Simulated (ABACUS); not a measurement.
Crystal: LaTe.

```
La Te
1.0
     0.00000    3.21800    3.21800
     3.21800    0.00000    3.21800
     3.21800    3.21800    0.00000
La Te
1 1
Direct
  0.00000 0.00000 0.00000
  0.50000 0.50000 0.50000
```

| Property | Result |
| --- | --- |
| Program | ABACUS 3.10.1 |
| Task | single point |
| Functional | PBE |
| Potentials or basis | PseudoDojo NC SR 0.4.1 PBE standard |
| Cutoff | 1510 eV |
| Density cutoff | 6041 eV |
| Basis | DZP LCAO (the cutoffs set its grid) |
| k mesh | 7 × 7 × 7 |
| Occupations | fermi-dirac, width 0.05 eV |
| Spin | no spin polarisation |

On this cell: pressure 2.1 GPa; largest force zero by symmetry; band gap on the k mesh none (metal or under the smearing width).

The same run follows on a disturbed copy (atoms moved at random, drawn with an rms of 0.05 Å):

```xyz
2
Lattice="0.0000 3.2180 3.2180 3.2180 0.0000 3.2180 3.2180 3.2180 0.0000" Properties=species:S:1:pos:R:3 pbc="T T T"
La    0.0380   -0.0121    0.0062
Te    3.2500    3.2070    3.1954
```

**Question.** What does the disturbed cell give?

**Answer.** The energy (extrapolated to zero smearing) moves by +1.4 meV/atom; pressure 2.1 GPa; largest force 0.176 eV/Å; band gap on the k mesh none (metal or under the smearing width).

Forces on the atoms (eV/Å):
```
La  -0.035  0.006 -0.172
Te   0.035 -0.006  0.172
```

Caveats: the atomic orbitals were generated for these runs and aren't a published set; the basis of atomic orbitals isn't converged, which shifts pressures, moduli and gaps.

Of two timed runs behind this (PBE single point; inputs of 2 atoms), the shorter took 7.2 s of wall time and the longer 10 s, on 4 MPI ranks of Intel Xeon Platinum 8375C (Ice Lake). Launch command: `OMP_NUM_THREADS=1 mpirun -np 4 abacus > log`. The hosts were shared, so the times are rough.
